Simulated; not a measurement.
# TiO2: from the start to rest

Aim: in TiO2, a cell strained and shaken away from equilibrium, relax cell and atoms, then read levels, charges and fields where it ends.

Method: DFT, r2SCAN, collinear spin, plane waves, PAW.

**What was measured.**

**Q: What are the cell and the bond lengths?**

A: Anatase is tetragonal, space group I4₁/amd, with compiled cell edges a = 3.7842 Å and c = 9.5146 Å [6]. A compiled EXAFS result, taken at the Ti K edge, puts the six nearest oxygens at an average of 1.97 Å from titanium [7]; the shell in fact consists of four shorter and two slightly longer bonds. The handbook density of 3.84 g/cm³ [8] is a little over 1% below what this cell implies for stoichiometric TiO₂. The density therefore suits a rough check only.

**Q: Where does direct optical absorption set in?**

A: Ellipsometry at 20 K on an undoped single crystal shows a sharp peak at 3.79 eV for light polarized perpendicular to c, with an Urbach tail below it, and a broader feature at 4.61 eV [5]. For light polarized along c the peak is at 4.13 eV [5]. The 3.79 and 4.13 eV peaks stay in place in a crystal n-doped to 2 × 10¹⁹ cm⁻³ [5]. The source reports strongly bound excitons in anatase [5], so the 3.79 eV peak is not the direct quasiparticle gap, which lies higher by roughly 0.2 eV. The smallest gap is indirect and lies below the peak.

**Q: Where are the Raman lines?**

A: In a commercial powder with crystallites of about 200 nm, excited at 514.5 nm, the Eg modes are at 143.0 (at 298 K), 197.8 and 638.4 cm⁻¹, and the lower B1g mode is at 394.8 cm⁻¹, all at room temperature and within ±0.6 cm⁻¹ [2]. A single position, 516.1 cm⁻¹, is given for both A1g and the upper B1g mode [2], so it cannot test the splitting between them.

**Q: How do the infrared modes respond to strain?**

A: Single-crystal values quoted from earlier work put the two transverse Eu modes at 262.0 and 435 cm⁻¹, and the A2u mode at 367 cm⁻¹ [9]. Epitaxial films on (110) NdGaO₃, stretched in the plane and compressed along c, have lower Eu frequencies at room temperature. In a 20 nm film strained by 1.67% along a and 1.44% along b, the lower mode is at 242.7 or 244.6 cm⁻¹, depending on polarization, and the upper one at 425.8 or 424.9 cm⁻¹ [9]. In films of 80 and 100 nm, with strains of 0.8% or less, the lower mode lies between 252.8 and 257.3 cm⁻¹ [9]. The source regards the shifts in these two films as equal within error, and argues from the small Eu shifts that a dramatic softening of the A2u mode is unlikely [9].

**Q: What is its thermochemistry at room temperature?**

A: Compiled values give an enthalpy of formation from the elements of −224.6 kcal/mol at 298.15 K [1], a standard entropy of 49.9 J/(mol K) at 298 K [3] and a heat capacity Cp of 55.3 J/(mol K) at 298.15 K [4]. The enthalpy is too coarse a test for the energy difference between anatase and rutile, which is only a few kJ/mol.

Sources

[1] a printed reference work, on thermochemical properties of inorganic elements and compounds
[2] "Contactless Temperature Sensing at the Microscale Based on Titanium Dioxide Raman Thermometry" (2021, doi:10.3390/bios11040102)
[3] a printed reference work, on thermochemistry of titanium hydride, halides, oxides, carbide, nitride
[4] a printed reference work, on heat capacities of inorganic compounds
[5] "Strongly bound excitons in anatase TiO2 single crystals and nanoparticles" (2016, arXiv:1601.01244)
[6] a printed reference work, on octahedral connectivity and titanium dioxide polymorph structures
[7] a printed reference work, on structure of silica sonogels and aerogels
[8] a printed reference work, on physical properties and thermochemistry of common oxides
[9] "No clear evidence of ferroelectric order in tensile-strained anatase-TiO2 thin films grown on (110) NdGaO3 substrates" (2016, arXiv:1602.02571)

The values used for the comparison:

From a printed reference work, textbook, for a bulk crystal of TiO2: lattice constant c 9.5146 Å.

The runs below are set against these values where they give the same quantity.

### 1 Geometry

Cell: a = 5.577 Å, b = 5.605 Å, c = 5.662 Å, α = 140.80°, β = 140.15°, γ = 57.54°. First neighbours, in Å: Ti1: 6 O at 1.67 to 2.18; Ti2: 6 O at 1.65 to 2.13; O3: 3 Ti at 1.67 to 2.13; O4: 3 Ti at 1.65 to 2.18; O5: 3 Ti at 1.82 to 2.04; O6: 3 Ti at 1.74 to 2.04.

Structure file:

```cif
data_structure
_symmetry_space_group_name_H-M 'P 1'
_symmetry_Int_Tables_number 1
_cell_length_a 5.5768
_cell_length_b 5.6046
_cell_length_c 5.6623
_cell_angle_alpha 140.804
_cell_angle_beta 140.153
_cell_angle_gamma 57.541
_cell_volume 70.92
loop_
_atom_site_label
_atom_site_type_symbol
_atom_site_fract_x
_atom_site_fract_y
_atom_site_fract_z
_atom_site_occupancy
Ti1 Ti 0.01418 0.98381 0.98902 1
Ti2 Ti 0.77774 0.25015 0.51774 1
O1 O 0.17488 0.15799 0.98400 1
O2 O 0.93718 0.43657 0.52759 1
O3 O 0.57905 0.07611 0.51540 1
O4 O 0.84886 0.83178 0.02561 1
```

The first density is read from a saved solution for the starting cell.

### 2 Relaxing

input.yaml

```yaml
crystal:
  lattice:
    - [-1.93237893, 1.8530818, 4.89206934]
    - [1.84746453, -1.97778433, 4.90788418]
    - [1.93190651, 1.97731191, -4.94163565]
  atoms:
    - { symbol: Ti, position: [0.01418259, 0.98380557, 0.98901594], spin: 1.0 }
    - { symbol: Ti, position: [0.77774337, 0.25015152, 0.51774106], spin: 1.0 }
    - { symbol: O, position: [0.17487792, 0.15799266, 0.98399921] }
    - { symbol: O, position: [0.93718439, 0.43656761, 0.52759426] }
    - { symbol: O, position: [0.57905051, 0.07611058, 0.51539706] }
    - { symbol: O, position: [0.84886268, 0.83178103, 0.02561103] }
kpoints:
  mp_grid: { grid: [5, 5, 7], shift: [0.0, 0.0, 0.0] }
magnetization:
  spin_polarized: true
scf:
  occupations: { method: fermi_dirac, width: 0.0539 }
  lower_state_search: "off"
hamiltonian:
  pseudopotentials: { kind: paw }
  xc: r2scan
basis:
  ecutwfc: 500
  fft_grid_basis: typed
relax:
  max_steps: 60
  cell: { p_target: 0.0 }
  f_tol: 0.03
output:
  forces: true
  stress: true
  eigenvalues: true
  populations: true
  elf: true
  write_potential: true
  volumetric_format: npy
  dos:
    e_range: [-12, 8]
    de: 0.05
    projected: { site_lists: { O: [O], Ti: [Ti] } }
  bader: false
checkpoint:
  read: saved_state
```

The run is started by

```bash
$ dft run input.yaml --threads 2 --pin off --max-ram 4096MiB --backend cpu --events-out ev --progress --plain --runs-dir out
```

Output, shortened:

```text
Warning: RAYON_NUM_THREADS=2 ignored (pool sized by the plan → 2); use --threads N
[...]
Pseudopotentials: kind: paw
Pseudopotential: Ti, paw, valence charge 12, recommended cutoff 500 eV (meta_gga), Ti.paw
Pseudopotential: O, paw, valence charge 6, recommended cutoff 500 eV (meta_gga), O.paw
Functional definition: r2SCAN
[...]
Crystal: 6 atoms, lattice volume = 70.917 Å³
Basis set: ecut = 500 eV, 1779 PW (Γ), exchange–correlation on 180×180×180 points (64 copies of the dense FFT grid, shifted against one another)
Bands: 31, of which v1, the nominal top of the filled ones, is band 24 counted from 1 (23 counted from 0)
Symmetry: 1 space group operations
Space group: P1 (ITA 1), of the structure as read, at distance tolerance 4.1e-5 Å
Magnetic group: BNS 1.1 (UNI 1), of the structure as read, at distance tolerance 4.1e-5 Å
k-points: 88 of 175 (time reversal used)
[...]
Starting moments: Σ|m| = 2 μB on 2 of 6 sites; this step starts from the density that it was given
[...]
SCF iter   1: F=-7288.124434 eV  HF=-7288.007621 eV  |F-HF|=1.17e-1  |Δ(HF+E_count)|=         —  Δρ=3.29e-3 (↑2.56e-3 ↓3.29e-3)  dr2=1.93e-3  dr2_τ=2.30e-3  dr2_m=2.92e-4  M=0.000 μB ∫|m|=0.008 μB  β_m=0.30  ethr=4.04e-6  ⟨swp⟩=2.0  Hψ=30579  notcnv=0
[...]
spin=Collinear: Resta preconditioning applied to the charge; magnetization (m = ρ↑ − ρ↓) channel mixes plain (no charge-response kernel on spin).
[...]
spin-set hold released at iteration 8 (site moments contracting): the magnetisation degrees of freedom join the quasi-Newton model from the next iteration; the mixer history was flushed
[...]
WARN: the starting moments were not kept: the SCF closed with an absolute magnetisation of 2.3e-6 μB, where they sum to 2 μB in size (2 sites). That is at most 0.1 of that sum. Measured as dr2_m measures the in/out step, that magnetisation stands 8.3e-13 eV from none, at or under the [...]
relax step   1: F+E_penalty+E_count = -7288.12920591 eV  Δ(F+E_penalty+E_count) = +0.000e0 eV  max|allowed force component| = 1.095e1 eV/Å  Δτ_max = 0.0000 Å  P = +33.142 GPa  Ω = 70.917 Å³  (14 SCF iters, accepted)
[...]
SCF iter  15: F=-7291.375671 eV  HF=-7291.375671 eV  |F-HF|=2.09e-11  |Δ(HF+E_count)|=  2.91e-10  Δρ=2.66e-7 (↑2.28e-7 ↓2.66e-7)  dr2=1.35e-11  dr2_τ=1.29e-12  dr2_m=3.32e-11  M=0.000 μB ∫|m|=0.000 μB  ethr=1.00e-12  ⟨swp⟩=4.9  Hψ=26803  notcnv=0
```

### 3 The log goes on

The log, continued:

```text
the starting moments were not kept: the SCF closed with an absolute magnetisation of 8.5e-6 μB, where they sum to 2 μB in size (2 sites). That is at most 0.1 of that sum. Measured as dr2_m measures the in/out step, that magnetisation stands 1.5e-11 eV from none, at or under the dr2_threshold of 6.0e-7 eV: it is no larger than a step whose dr2_m would equal this threshold.
SCF 2 converged in 15 iterations: F = -7291.375671 eV  dr2 = 1.35e-11
relax step   2: F+E_penalty+E_count = -7291.37567081 eV  Δ(F+E_penalty+E_count) = -3.246e0 eV  max|allowed force component| = 4.801e0 eV/Å  Δτ_max = 0.1969 Å  P = +7.621 GPa  Ω = 71.767 Å³  energy of the carried Pulay correction = -7.676e-4 eV  (15 SCF iters, dr2 threshold 6.00e-7 eV, accepted)
[... 25 lines left out ...]
relax step   3: F+E_penalty+E_count = -7292.61695278 eV  Δ(F+E_penalty+E_count) = -1.241e0 eV  max|allowed force component| = 5.169e-1 eV/Å  Δτ_max = 0.1680 Å  P = +0.115 GPa  Ω = 68.513 Å³  energy of the carried Pulay correction = +2.222e-3 eV  (14 SCF iters, dr2 threshold 6.00e-7 eV, accepted)
[... 1 line left out ...]
relax step   4: F+E_penalty+E_count = -7292.66369144 eV  Δ(F+E_penalty+E_count) = -4.674e-2 eV  max|allowed force component| = 1.854e-2 eV/Å  Δτ_max = 0.0086 Å  P = +1.194 GPa  Ω = 68.003 Å³  energy of the carried Pulay correction = +2.704e-3 eV  (12 SCF iters, dr2 threshold 6.00e-7 eV, accepted)
[... 1 line left out ...]
relax step   5: F+E_penalty+E_count = -7292.66459515 eV  Δ(F+E_penalty+E_count) = -9.037e-4 eV  max|allowed force component| = 2.017e-2 eV/Å  Δτ_max = 0.0049 Å  P = -0.285 GPa  Ω = 68.494 Å³  energy of the carried Pulay correction = +2.240e-3 eV  (11 SCF iters, dr2 threshold 6.00e-7 eV, accepted)
[... 1 line left out ...]
relax step   6: F+E_penalty+E_count = -7292.66481841 eV  Δ(F+E_penalty+E_count) = -2.233e-4 eV  max|allowed force component| = 8.689e-4 eV/Å  Δτ_max = 0.0016 Å  P = +0.001 GPa  Ω = 68.407 Å³  energy of the carried Pulay correction = +2.322e-3 eV  (9 SCF iters, dr2 threshold 5.43e-7 eV, accepted)
[... 12 lines left out ...]
relax step   7: F+E_penalty+E_count = -7292.66320050 eV  Δ(F+E_penalty+E_count) = +1.618e-3 eV  max|allowed force component| = 9.778e-4 eV/Å  Δτ_max = 0.0000 Å  P = -0.037 GPa  Ω = 68.407 Å³  stress off target by 4.08e-2 GPa  SCF on the basis re-selected at this cell (its energy is not comparable with the rows above)  (7 SCF iters)
basis re-selected at this cell: Δ(F+E_penalty+E_count) = +1.618e-3 eV, ΔP = -0.039 GPa vs the last step (what re-selecting the basis moved, of the pressure what is left beyond the Pulay correction that the steps carried, after the strain that the cell walked since its last selection, with what the two solves' SCF thresholds leave and, on support functions, any second-order correction that the steps lacked; it is no measure of the basis error at this ecutwfc). This SCF's stress stands 4.08e-2 GPa from its target on what of the cell is left free (relax.cell.stress_tol is 5.00e-2 GPa) and its largest allowed force component is 9.78e-4 eV/Å (relax.f_tol is 3.00e-2 eV/Å): within both
SCF converged after 7 iterations
Stability not checked: this state was not tested for a lower state beside it, because the mixer in use, unlike msr1, does not test its closes by its own steps (another_mixer; see scf.mixing.algorithm and scf.lower_state_search)
Magnetization: 0.0000 μB (24.0000 up, 24.0000 down)
Absolute magnetization: 0.0000 μB (∫|ρ↑−ρ↓|, with the PAW one-centre terms)
Spin contamination: 0.0000 ħ² per cell (⟨S²⟩ above its minimum at these occupations)
Per-site moments (μB) at R_I (Å): [(3.986089245646673e-7, 0.7972790847498842), (3.9871867589033626e-7, 0.7973015197064264), (-4.1243288415976235e-7, 0.7973410015641467), (-4.220632286319784e-7, 0.7972790847498842), (-4.1906177568477847e-7, 0.7973137931012186), (-4.300610863660789e-7, 0.7973015197064264)]
Free energy (F): -7292.663200 eV
Harris-Foulkes:  -7292.663200 eV  (|F-HF|=2.46e-11)
Internal energy: -7292.663200 eV  (E = F + TS)
E sigma→0 (E₀):  -7292.663200 eV
Fermi energy:    8.221090 eV
--- Per-component energies (eV) ---
  E_band       = -508.052009
  E_kinetic    = 1251.695639
  E_local      = -3571.719408  (includes V_loc(G=0)·N_el)
  E_nonlocal   = 191.962947
  E_hartree    = 1382.888212
  E_xc         = -482.708706
  E_vxc        = -693.309759  (∫ρ·V_xc dr)
  E_paw        = -2747.613722  (= ΣΔE_a)
  E_vpaw       = -498.324172  (= ΣTr[D̂ρ^β])
  E_aug_tail   = 0.004410  (compensation charges beyond the density's cutoff)
  E_vtau       = 45.862072  (kinetic-family band-sum trace: ∫τ·v_τ [+ j·A + Jᵃ·Aᵃ] dr)
  E_ewald      = -3316.537894
  E_core_change = -0.634678  (= ΣΔE_core)
  E_smearing   = -0.000000  (= −TS)
  E_closure    = -0.000000  (closes the sum)
  Σ components = -7292.663200   (vs F -7292.663200, Δ=0.00e0)
--- Forces (eV/Å), atoms counted from 1 ---
  atom   1  Ti    -0.00044815    -0.00028220    -0.00043689
  atom   2  Ti    -0.00025841    -0.00006134     0.00044067
  atom   3  O      0.00009154     0.00007667     0.00085113
  atom   4  O      0.00063247     0.00010119     0.00070474
  atom   5  O     -0.00006954     0.00010602    -0.00097625
  atom   6  O      0.00005070     0.00005385    -0.00057417
  max |Σ_I F_I| component: 9.23e-6 eV/Å
--- Stress (GPa, compression-positive) ---
       -0.036603       0.000239      -0.003045
        0.000239      -0.038796      -0.001978
       -0.003046      -0.001978      -0.037033
  P = ⅓ Tr σ = -0.0375 GPa (-0.375 kbar)
--- Band table (eV; the first three rows and the last of 176) ---
  k-point 0 ↑: bands = ["-51.6924", "-51.6338", "-27.0907", "-26.8502", "-26.8502", "-26.7815", "-26.7815", "-26.6957", "-11.7615", "-10.7493", "-10.6250", "-10.2723", "2.8438", "3.0213", "3.0215", "3.3842", "4.8184", "4.8185", "4.8536", "6.0875", "6.1189", "6.1192", "6.4366", "6.4367", "9.4397", "10.1515", "11.3535", "11.3537", "11.3541", "11.3541", "12.3359"]
[... 3 lines left out ...]
--- Relaxed structure (6 steps of the walk, 6 accepted, 1 SCFs on fresh bases) ---
  F+E_penalty+E_count = -7292.66320050 eV   max|allowed force component| = 9.778e-4 eV/Å   (the final SCF, on the basis selected at the relaxed cell)
  cell:  # Å, volume = 68.4065 Å³
    - [-1.8886398348281819, 1.8894042041820556, 4.792640314494696]
    - [1.8892877674439224, -1.8886412561392794, 4.792720509574266]
    - [1.8886325480172605, 1.8886346435678465, -4.792748324882726]
  atoms:
    - { symbol: Ti, position: [0.013686042573803939, 0.997742166320449, 1.0099260231861704] }
    - { symbol: Ti, position: [0.7636290593987181, 0.2477550536299886, 0.5099022086430156] }
    - { symbol: O, position: [0.2208850017570564, 0.20499311221362831, 1.0098937144011535] }
    - { symbol: O, position: [0.9709095502436718, 0.4549614436940661, 0.5098826943640995] }
    - { symbol: O, position: [0.5564108559247158, 0.0404676986090413, 0.5098775511939633] }
    - { symbol: O, position: [0.8063809501020336, 0.7904894955328268, 0.009876368211597228] }
--- Löwdin populations: 6 sites ---
  site symbol       q [e]    m [muB]
     0     Ti     10.5501     0.0000
     1     Ti     10.5501     0.0000
     2      O      6.6837    -0.0000
     3      O      6.6837    -0.0000
     4      O      6.6837    -0.0000
     5      O      6.6837    -0.0000
  spilling = 0.003435 (of n_electrons = 48.000000)
```

It took 8 min on 2 threads of an x86-64 CPU, shared host; peak memory 1 GiB.

The steps of the relaxation:

| step | energy from step 1 (eV/cell) | largest force component (eV/Å) | pressure (GPa) | volume (Å³) |
| --- | --- | --- | --- | --- |
| 1 | 0.0000 | 10.9469 | 33.14 | 70.92 |
| 2 | -3.2465 | 4.8009 | 7.62 | 71.77 |
| 3 | -4.4877 | 0.5169 | 0.12 | 68.51 |
| 4 | -4.5345 | 0.0185 | 1.19 | 68.00 |
| 5 | -4.5354 | 0.0202 | -0.29 | 68.49 |
| 6 | -4.5356 | 0.0009 | 0.00 | 68.41 |
| 7 | -4.5340 | 0.0010 | -0.04 | 68.41 |

Step 1 is the start. Step 7 repeats the geometry before on a plane-wave basis chosen anew for that cell, so the energy can jump there without any move; the table keeps such jumps.

| input's cell | before | after | change |
| --- | --- | --- | --- |
| a (Å) | 5.577 | 5.487 | -1.6 % |
| b (Å) | 5.605 | 5.487 | -2.1 % |
| c (Å) | 5.662 | 5.487 | -3.1 % |
| α (°) | 140.80 | 139.73 | -1.08° |
| β (°) | 140.15 | 139.72 | -0.43° |
| γ (°) | 57.54 | 58.27 | +0.73° |
| volume (Å³/atom) | 11.82 | 11.40 | -3.5 % |

The atom that moved most is O4, by 0.34 Å, apart from the change of the cell.

### 4 Total and projected density of states

Counts of states in windows (eV from the Fermi level; tetrahedra), total and projected:

| from | to | total | O p | Ti d |
| --- | --- | --- | --- | --- |
| -5.5 | -5.0 | 3.59 | 2.58 | 0.89 |
| -5.0 | -4.5 | 2.54 | 1.89 | 0.56 |
| -4.5 | -4.0 | 1.81 | 1.35 | 0.40 |
| -4.0 | -3.5 | 2.52 | 2.00 | 0.45 |
| -3.5 | -3.0 | 2.46 | 2.04 | 0.33 |
| -3.0 | -2.5 | 2.06 | 1.80 | 0.18 |
| -2.5 | -2.0 | 2.63 | 2.38 | 0.18 |
| -2.0 | -1.5 | 3.05 | 2.88 | 0.12 |
| -1.5 | -1.0 | 0.29 | 0.28 | 0.01 |
| -1.0 | -0.5 | 0.00 | 0.00 | 0.00 |
| -0.5 | 0.0 | 0.00 | 0.00 | 0.00 |
| 0.0 | 0.5 | 0.00 | 0.00 | 0.00 |
| 0.5 | 1.0 | 0.00 | 0.00 | 0.00 |
| 1.0 | 1.5 | 0.01 | 0.00 | 0.01 |
| 1.5 | 2.0 | 0.46 | 0.03 | 0.43 |

On the mesh the valence top lies at -1.31 eV and the conduction bottom at 1.22 eV on this scale.

### 5 Charges

By element, from the tables in the log (a charge is positive for electrons lost): Löwdin charges also hold the electrons that the projection spills.

| element | atoms | Löwdin charge (e) |
| --- | --- | --- |
| Ti | 2 | +1.45 |
| O | 4 | -0.68 |

Löwdin charges rest on a small set of atomic orbitals that misses 0.3 % of the electrons, so they need not add up to the cell's charge and can differ from Bader's even in sign.

### 6 Real-space fields

Maps in the plane spanned by a and b at height 0.010 along c (axes of the input's cell), one cell: a runs left to right (17 points from zero), b bottom to top (17 points), 58° apart. These are the smooth PAW fields, not the true ones near the nuclei.

Valence density. Ten steps from '0' (0.02 e/Å³) to '9' (9.92 e/Å³), finer at the low end (step k begins (100^(k/10) - 1)/99 of the way up):
```
99852111112455447
68752110012578754
34432110002479974
32221110001368985
32111110000136886
32111100000013555
21000000000001233
11000000000000011
11110000000000001
23321000000000001
24554200000001111
25787420000011111
24799741000111222
33689853100011344
75467863100111368
98545553211111379
99743332112233369
```

ELF. Ten even steps from '0' (0.01) to '9' (0.83):
```
52740121005999617
77740000005999972
12310000005995597
50000000002897389
82000000000489999
73000000000058999
52000000000003677
10000000000000011
01110000000000000
35764100000000001
69999620000000001
59999961000000000
28955995000000000
13983897100000022
73499998200000177
38439997201210175
02712675103674066
```

Atoms within 0.2 Å of the plane, in fractions of a and b: Ti at (0.01, 1.00), O at (0.22, 0.20), O at (0.81, 0.79).

Along short contacts, where the density is least:

| contact | length (Å) | minimum at (fraction) | density (e/Å³) | ELF |
| --- | --- | --- | --- | --- |
| Ti1–O4 | 1.933 | deep in a PAW sphere | – | – |

### 7 Outcome

| quantity | value |
| --- | --- |
| moves | 5 |
| energy gained | 755.9 meV/atom |
| largest move | 0.34 Å (O4) |
| space group (0.01 Å), before / after | P1 / I4_1/amd |
| cell | a = 5.487 Å, b = 5.487 Å, c = 5.487 Å, α = 139.73°, β = 139.72°, γ = 58.27° |
| volume | 11.40 Å³/atom (-3.5 %) |
| pressure at the end | -0.04 GPa |
| formation energy (elements from separate runs) | -3.33 eV/atom |
| gap (mesh) | 2.53 eV, indirect |
| least direct gap | 2.95 eV |
| moments | none |

In words: The volume shrank by 3.5 %, and the largest move of an atom is 0.34 Å apart from the change of the cell; the energy fell by 755.9 meV per atom. Within 0.01 Å the space group went from P1 to I4_1/amd. It is gapped: 2.53 eV, with the least direct gap at 2.95 eV; within 0.7 eV of the edges the states project mainly on O p (94 %) below and Ti d (94 %) above. Set against separate runs on the elements (Ti hcp, O2 molecule), it forms at -3.33 eV per atom, a bound cell by that test. The spin density vanishes in this state.

Against the measured lattice constant c of TiO2, 9.5146 Å (a printed reference work, textbook), the calculated 9.585 Å is off by +0.7 %. The calculation has no thermal expansion or zero-point motion, which count for tenths of a per cent.

The gaps are Kohn-Sham values of a semilocal functional, not quasiparticle or optical gaps. Such gaps usually fall short of the measured ones.
